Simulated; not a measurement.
## Pressure against volume: ZrIr

```yaml
crystal:
  lattice:
    - [3.31800, 0.00000, 0.00000]
    - [0.00000, 3.31800, 0.00000]
    - [0.00000, 0.00000, 3.31800]
  atoms:
    - { symbol: Zr, position: [0.50000, 0.50000, 0.50000] }
    - { symbol: Ir, position: [0.00000, 0.00000, 0.00000] }
```

The cell is COD entry 1523583, as deposited and not checked against the literature; nothing was relaxed.

Spin polarisation is left out, and whether a magnetic state lies lower isn't shown here.

No spin–orbit coupling, which matters for the heavy atoms here.

Levels of theory: DFT, PBE, all-electron LAPW, scalar-relativistic; DFT, PBE, PAW with the program's default frozen-core files, scalar-relativistic.

For LAPW: a Γ-centred 10×10×10 k mesh, Fermi–Dirac smearing of 0.05 eV, basis error target 0.25 meV/atom, no spin polarisation. PAW takes a cutoff of 420 eV at this cell. The runs share mesh, smearing and spin set-up. Plane-wave (PAW) pressures include the program's estimate of the Pulay term.

The cell above is scaled evenly, with fractional coordinates and shape held.

(1) Estimate the equilibrium volume and bulk modulus that LAPW (all electrons) gives for this fixed shape.

## Answers

(1) V0 = 18.05 Å³/atom, B0 = 190 GPa, B0′ = 4.4, from a third-order Birch–Murnaghan fit to these pressures:
```json
{"V/V(cell)": "0.9500", "V (Å³/atom)": "17.351", "P, LAPW (GPa)": "8.23", "P, PAW (GPa)": "8.24"}
{"V/V(cell)": "0.9750", "V (Å³/atom)": "17.808", "P, LAPW (GPa)": "2.68", "P, PAW (GPa)": "2.69"}
{"V/V(cell)": "1.0000", "V (Å³/atom)": "18.264", "P, LAPW (GPa)": "-2.16", "P, PAW (GPa)": "-2.15"}
{"V/V(cell)": "1.0250", "V (Å³/atom)": "18.721", "P, LAPW (GPa)": "-6.39", "P, PAW (GPa)": "-6.38"}
{"V/V(cell)": "1.0500", "V (Å³/atom)": "19.177", "P, LAPW (GPa)": "-10.08", "P, PAW (GPa)": "-10.08"}
```

Timing: 10 timed runs behind this (inputs of 2 atoms) took 4 to 41 s of wall time each (median 22 s), on one thread (processor not recorded). The program was a development build.
